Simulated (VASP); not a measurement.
# LaSe (Pm-3m) in VASP: a series of runs

One crystal, LaSe, is run at these levels: PBE; tasks: single point.

Everything below comes from runs of VASP 6.6.1. Logs are shortened: lines on timing, memory, paths and dates and some standing lists are left out, and cuts for length are marked.

## Step 1: The structure

The structure is cubic, space group Pm-3m (No. 221). The conventional cell has a = 3.714 Å, b = 3.714 Å, c = 3.714 Å, α = 90.00°, β = 90.00°, γ = 90.00°. Around La (site symmetry m-3m) lie 8 Se at 3.22 Å. Se (site symmetry m-3m) is surrounded by 8 La at 3.22 Å.

The cell comes from a database or a generator and needn't be the stable form of this composition.

## Step 2: Single point, PBE

Contents of INCAR:

```
SYSTEM = LaSe
PREC = Accurate ; ENCUT = 450
EDIFF = 1E-7 ; ISMEAR = 0
SIGMA = 0.02 ; LREAL = .FALSE.
LASPH = .TRUE. ; NELM = 100
ALGO = Normal ; ISIF = 2
LWAVE = .FALSE. ; LCHARG = .FALSE.
GGA = PE ; NBANDS = 16
```

Contents of KPOINTS:

```
Automatic mesh
0
G
  4 4 4
  0 0 0
```

Contents of POSCAR:

```
LaSe
1.0
    3.7135780000      0.0000000000      0.0000000000
    0.0000000000      3.7135780000      0.0000000000
    0.0000000000      0.0000000000      3.7135780000
La Se
1 1
Direct
    0.0000000000      0.0000000000      0.0000000000
    0.5000000000      0.5000000000      0.5000000000
```

Potentials or basis: VASP PAW PBE potentials, release 64 (La_GW, Se_GW).

Started as:

```
> cat potpaw_PBE.64/La_GW/POTCAR potpaw_PBE.64/Se_GW/POTCAR > POTCAR
> mpirun -np 1 vasp_std > vasp.out
```

OUTCAR:

```text
SYSTEM = LaSe
   PREC = Accurate
   ENCUT = 450
   EDIFF = 1E-7
   ISMEAR = 0
   LREAL = .FALSE.
   LASPH = .TRUE.
   NELM = 100
   ISIF = 2
   GGA = PE

 ion  position               nearest neighbor table
   1  0.000  0.000  0.000-
   2  0.500  0.500  0.500-

  LATTYP: Found a simple cubic cell.
 ALAT       =     3.7135780000

  Lattice vectors:

 A1 = (   3.7135780000,   0.0000000000,   0.0000000000)
 A2 = (   0.0000000000,   3.7135780000,   0.0000000000)
 A3 = (   0.0000000000,   0.0000000000,   3.7135780000)

Analysis of symmetry for initial positions (statically):
=====================================================================
 Subroutine PRICEL returns:
 Original cell was already a primitive cell.

 Routine SETGRP: Setting up the symmetry group for a
 simple cubic supercell.

 Subroutine GETGRP returns: Found 48 space group operations
 (whereof 48 operations were pure point group operations)
 out of a pool of 48 trial point group operations.

The static configuration has the point symmetry O_h .

Analysis of symmetry for dynamics (positions and initial velocities):
=====================================================================
 Subroutine PRICEL returns:
 Original cell was already a primitive cell.

 Routine SETGRP: Setting up the symmetry group for a
 simple cubic supercell.

 Subroutine GETGRP returns: Found 48 space group operations
 (whereof 48 operations were pure point group operations)
 out of a pool of 48 trial point group operations.

The dynamic configuration has the point symmetry O_h .

 Subroutine INISYM returns: Found 48 space group operations
 (whereof 48 operations are pure point group operations),
 and found     1 'primitive' translations

----------------------------------------------------------------------------------------

                                     Primitive cell

  volume of cell :      51.2127

  direct lattice vectors                    reciprocal lattice vectors
     3.713578000  0.000000000  0.000000000     0.269282078  0.000000000  0.000000000
     0.000000000  3.713578000  0.000000000     0.000000000  0.269282078  0.000000000
     0.000000000  0.000000000  3.713578000     0.000000000  0.000000000  0.269282078

  length of vectors
     3.713578000  3.713578000  3.713578000     0.269282078  0.269282078  0.269282078

  position of ions in fractional coordinates (direct lattice)
     0.000000000  0.000000000  0.000000000
     0.500000000  0.500000000  0.500000000

  ion indices of the primitive-cell ions
[... 60 lines left out ...]
   EDIFF  = 0.1E-06   stopping-criterion for ELM
   LREAL  =      F    real-space projection
   EDIFFG = 0.1E-05   stopping-criterion for IOM
   NSW    =      0    number of steps for IOM
   IBRION =     -1    ionic relax: 0-MD 1-quasi-New 2-CG
   NFREE  =      0    steps in history (QN), initial steepest desc. (CG)
   ISIF   =      2    stress and relaxation
   ISYM   =      2    0-nonsym 1-usesym 2-fastsym
   POTIM  = 0.5000    time-step for ionic-motion
   TEBEG  =    0.0;   TEEND  =   0.0 temperature during run
   PSTRESS=    0.0 pullay stress
   NELECT =      17.0000    total number of electrons
   NUPDOWN=      -1.0000    fix difference up-down
   EMIN   =  10.00;   EMAX   =-10.00  energy-range for DOS
   EFERMI =   0.00;   METHOD = LEGACY
   ISMEAR =     0;   SIGMA  =   0.02  broadening in eV -4-tet -1-fermi 0-gaus
   EFERMI_NEDOS =   21; number of points for ismear=-14 and -15
   IALGO  =     38    algorithm
   IMIX   =      4    mixing-type and parameters
     AMIX     =   0.40;   BMIX     =  1.00
     AMIX_MAG =   1.60;   BMIX_MAG =  1.00
  volume/ion in A,a.u.               =      25.61       172.80
  Fermi-wavevector in a.u.,A,eV,Ry     =   1.133527  2.142056 17.481905  1.284884
  Thomas-Fermi vector in A             =   2.270230
   LORBIT       =      0    0 simple, 1 ext, 2 COOP (PROOUT), +10 PAW based schemes
   GGA     = PE    functional components
   LHFCALC =     F    Hartree Fock is set to
   AEXX    =    0.0000 exact exchange contribution
   IVDW    =     0    specifies the selected vdW correction
   LEPSILON=     F    determine dielectric tensor
   LRPA    =     F    only Hartree local field effects (RPA)
 non-spin polarized calculation
 Gauss-broadening in eV      SIGMA  =   0.02
  energy-cutoff  :      450.00
  volume of cell :       51.21
 maximum number of plane-waves:      1141
 NGX is ok and might be reduce to    28
   NGX = 13   NGY = 13   NGZ = 13

 number of electron      16.9999994 magnetization

 Free energy of the ion-electron system (eV)
  ---------------------------------------------------
  ext. energy  EPLUGINS =         0.00000000
  ---------------------------------------------------
  free energy    TOTEN  =       -11.72737002 eV

  energy without entropy =      -11.72525431  energy(sigma->0) =      -11.72631217

 E-fermi :   9.2195     XC(G=0): -10.4740

 val. band max:        9.2195189792   @ k =   0.5000   0.2500   0.0000
 cond. band min:       9.6086651923   @ k =   0.2500   0.0000   0.0000
 fundamental gap:      0.3891462132
 Fermi energy:         9.2195189792

 k-point     1 :       0.0000    0.0000    0.0000
  band No.  band energies     occupation
      1     -24.0614      2.00000
      2      -7.4172      2.00000
      3      -7.4172      2.00000
      4      -7.4172      2.00000
      5      -4.8003      2.00000
      6       7.1259      2.00000
[... 167 lines left out ...]
      3      -7.9976      2.00000
      4      -7.9976      2.00000
      5      -3.6310      2.00000
      6       3.7240      2.00000
[... 8 lines left out ...]
     15      10.9035      0.00000
     16      14.6694      0.00000

------------------------ aborting loop because EDIFF is reached ----------------------------------------

  FORCE on cell =-STRESS in cart. coord.  units (eV):
  Direction    XX          YY          ZZ          XY          YZ          ZX
  --------------------------------------------------------------------------------------
  -------------------------------------------------------------------------------------
  Total       -0.0399112     -0.0399112     -0.0399112      0.0000000     -0.0000000      0.0000000
  in kB       -1.2486135     -1.2486135     -1.2486135      0.0000000     -0.0000000      0.0000000
  external PRESSURE =      -1.2486135 kB  Pullay stress =       0.0000000 kB

 VOLUME and BASIS-vectors are now :
 -----------------------------------------------------------------------------
  energy-cutoff  :      450.00
  volume of cell :       51.21
      direct lattice vectors                 reciprocal lattice vectors
     3.713578000  0.000000000  0.000000000     0.269282078  0.000000000  0.000000000
     0.000000000  3.713578000  0.000000000     0.000000000  0.269282078  0.000000000
     0.000000000  0.000000000  3.713578000     0.000000000  0.000000000  0.269282078

 POSITION                                       TOTAL-FORCE (eV/Angst)
 -----------------------------------------------------------------------------------
      0.00000      0.00000      0.00000         0.000000      0.000000      0.000000
      1.85679      1.85679      1.85679         0.000000      0.000000      0.000000
 -----------------------------------------------------------------------------------
    total drift:                                0.000000      0.000000      0.000000

  FREE ENERGIE OF THE ION-ELECTRON SYSTEM (eV)
  ---------------------------------------------------
  free  energy   TOTEN  =       -11.7273700248 eV

  energy  without entropy=      -11.7252543139  energy(sigma->0) =      -11.72631217
```

stdout:

```text
POSCAR found type information on POSCAR LaSe
 POSCAR found :  2 types and       2 ions
 scaLAPACK will be used
 LDA part: xc-table for (Slater+PW92), standard interpolation
 POSCAR, INCAR and KPOINTS ok, starting setup
 FFT: planning ... GRIDC
 FFT: planning ... GRID_SOFT
 FFT: planning ... GRID
 WAVECAR not read
 entering main loop
```

It took 7.2 s on 1 thread of Intel Xeon 6975P-C (Granite Rapids), shared host; peak memory 0.16 GiB.

Results:

```yaml
Free_energy: -11.7274 eV
Pressure: -0.1 GPa
Band_gap_on_the_k_mesh: none (metal or under the smearing width)
```

Levels at points of the mesh, in eV from the Fermi level:
```csv
k point,band 6,band 7,band 8,band 9,band 10,band 11,band 12,band 13
"(0.00, 0.00, 0.00)",-2.09,-2.09,-2.09,-1.45,-1.45,1.38,1.38,1.38
"(0.50, 0.00, 0.00)",-5.72,-2.86,-2.86,-0.46,0.83,1.26,1.39,1.39
"(0.50, 0.50, 0.00)",-3.86,-3.86,-1.94,-0.68,1.06,1.32,1.32,1.57
"(0.50, 0.50, 0.50)",-5.50,-5.50,-5.50,1.41,1.41,1.41,1.64,1.68
```

Caveat: the k mesh is coarse (spacing up to 0.42 Å⁻¹), so the values aren't converged. Spin-orbit coupling is left out, which matters for the levels of La.

## Step 3: Single point, PBE

Contents of INCAR:

```
SYSTEM = LaSe
PREC = Accurate
ENCUT = 450
EDIFF = 1E-7
ISMEAR = 0
SIGMA = 0.02
LREAL = .False.
LASPH = .True.
NELM = 80
ALGO = Normal
ISIF = 2
LWAVE = .False.
LCHARG = .False.
GGA = PE
```

Contents of KPOINTS:

```
regular mesh
0
Gamma
  3 3 3
  0 0 0
```

POSCAR is that of step 2.

Potentials or basis: VASP PAW PBE potentials, release 64 (La_GW, Se_GW).

Started as:

```
> cat potpaw_PBE.64/La_GW/POTCAR potpaw_PBE.64/Se_GW/POTCAR > POTCAR
> mpirun -np 1 vasp_std > vasp.out
```

Wall time 6.4 s (1 thread of Intel Xeon Platinum 8488C (Sapphire Rapids), shared host); peak memory 0.15 GiB.

The run converged. Its results:

```
Free energy            : -11.7697 eV
Pressure               : -0.6 GPa
Band gap on the k mesh : none (metal or under the smearing width)
```

Levels at points of the mesh, in eV from the Fermi level:
| k point | band 4 | band 5 | band 6 | band 7 | band 8 | band 9 | band 10 | band 11 | band 12 |
| --- | --- | --- | --- | --- | --- | --- | --- | --- | --- |
| (0.00, 0.00, 0.00) | -16.66 | -13.98 | -2.07 | -2.07 | -2.07 | -1.45 | -1.45 | 1.35 | 1.35 |

Caveat: the k mesh is coarse (spacing up to 0.56 Å⁻¹), so the values aren't converged.

## Step 4: Single point, PBE

Contents of INCAR:

```
  ALGO = Normal
  EDIFF = 1E-6
  ENCUT = 500
  GGA = PE
  ISIF = 2
  ISMEAR = 0
  LASPH = True
  LCHARG = False
  LREAL = False
  LWAVE = False
  NELM = 60
  PREC = Accurate
  SIGMA = 0.02
```

Contents of KPOINTS:

```
k-points
0
Gamma
  5 5 5
```

POSCAR is that of step 3.

Started as:

```
> cat potpaw_PBE.64/La_GW/POTCAR potpaw_PBE.64/Se_GW/POTCAR > POTCAR
> mpirun -np 1 vasp_std > vasp.out
```

Run time: 17 s. Hardware: 1 thread of AMD EPYC, shared host; peak memory 0.13 GiB.

The run converged. Its results:

| Property | Result |
| --- | --- |
| Free energy | -11.7183 eV |
| Pressure | 0.1 GPa |
| Band gap on the k mesh | none (metal or under the smearing width) |

Levels at points of the mesh, in eV from the Fermi level:
| k point | band 5 | band 6 | band 7 | band 8 | band 9 | band 10 | band 11 | band 12 |
| --- | --- | --- | --- | --- | --- | --- | --- | --- |
| (0.00, 0.00, 0.00) | -13.96 | -2.03 | -2.03 | -2.03 | -1.38 | -1.38 | 1.47 | 1.48 |

## Step 5: Single point, PBE

Contents of INCAR:

```
ALGO = Normal
EDIFF = 1E-6
ENCUT = 450
GGA = PE
ISIF = 2
ISMEAR = 0
LASPH = True
LCHARG = False
LREAL = False
LWAVE = False
NBANDS = 16
NELM = 100
PREC = Accurate
SIGMA = 0.02
```

Contents of KPOINTS:

```
k-points
0
Gamma
  4 4 4
```

POSCAR is that of step 4.

Started as:

```
> cat potpaw_PBE.64/La_GW/POTCAR potpaw_PBE.64/Se_GW/POTCAR > POTCAR
> mpirun -np 1 vasp_std > vasp.out
```

Wall time 8.6 s (1 thread of Intel Xeon 6975P-C (Granite Rapids), shared host); peak memory 0.15 GiB.

The run converged. Its results:

| Property | Result |
| --- | --- |
| Free energy | -11.7274 eV |
| Pressure | -0.1 GPa |
| Band gap on the k mesh | none (metal or under the smearing width) |

Levels at points of the mesh, in eV from the Fermi level:
| k point | band 4 | band 5 | band 6 | band 7 | band 8 | band 9 | band 10 | band 11 | band 12 | band 13 |
| --- | --- | --- | --- | --- | --- | --- | --- | --- | --- | --- |
| (0.00, 0.00, 0.00) | -16.64 | -14.02 | -2.09 | -2.09 | -2.09 | -1.45 | -1.45 | 1.38 | 1.38 | 1.38 |
| (0.50, 0.00, 0.00) | -16.52 | -12.78 | -5.72 | -2.86 | -2.86 | -0.46 | 0.83 | 1.26 | 1.39 | 1.39 |
| (0.50, 0.50, 0.00) | -16.44 | -13.39 | -3.86 | -3.86 | -1.94 | -0.68 | 1.06 | 1.32 | 1.32 | 1.57 |
| (0.50, 0.50, 0.50) | -17.22 | -12.85 | -5.50 | -5.50 | -5.50 | 1.41 | 1.41 | 1.41 | 1.64 | 1.68 |

Caveat: the k mesh is coarse (spacing up to 0.42 Å⁻¹), so the values aren't converged.

## Step 6: The reference run

An earlier run on the cell as given: functional PBE; potentials or basis VASP PAW PBE potentials, release 64 (La, Se); cutoff 520 eV; k mesh 7 × 7 × 7; occupations fermi-dirac, width 0.05 eV; no spin polarisation.

- Pressure: -0.1 GPa
- Band gap on the k mesh: none (metal or under the smearing width)

## Step 7: The runs side by side

```csv
potentials or basis,k mesh,cutoff (eV),smearing,mesh quality,gap on the mesh (eV),pressure (GPa)
"VASP PAW PBE potentials, release 64 (La_GW, Se_GW)",4 × 4 × 4,450,gaussian 0.02 eV,coarse,none,-0.1
"VASP PAW PBE potentials, release 64 (La_GW, Se_GW)",3 × 3 × 3,450,gaussian 0.02 eV,coarse,none,-0.6
"VASP PAW PBE potentials, release 64 (La_GW, Se_GW)",5 × 5 × 5,500,gaussian 0.02 eV,not flagged,none,0.1
"VASP PAW PBE potentials, release 64 (La, Se)",7 × 7 × 7,520,fermi-dirac 0.05 eV,not flagged,none,-0.1
```

Alike in all rows: task single point; level PBE; no spin polarisation; cell as given.

Caveats: some runs use coarse meshes.

Total energies depend on the potentials used, so only differences within one code and one set of settings carry meaning.
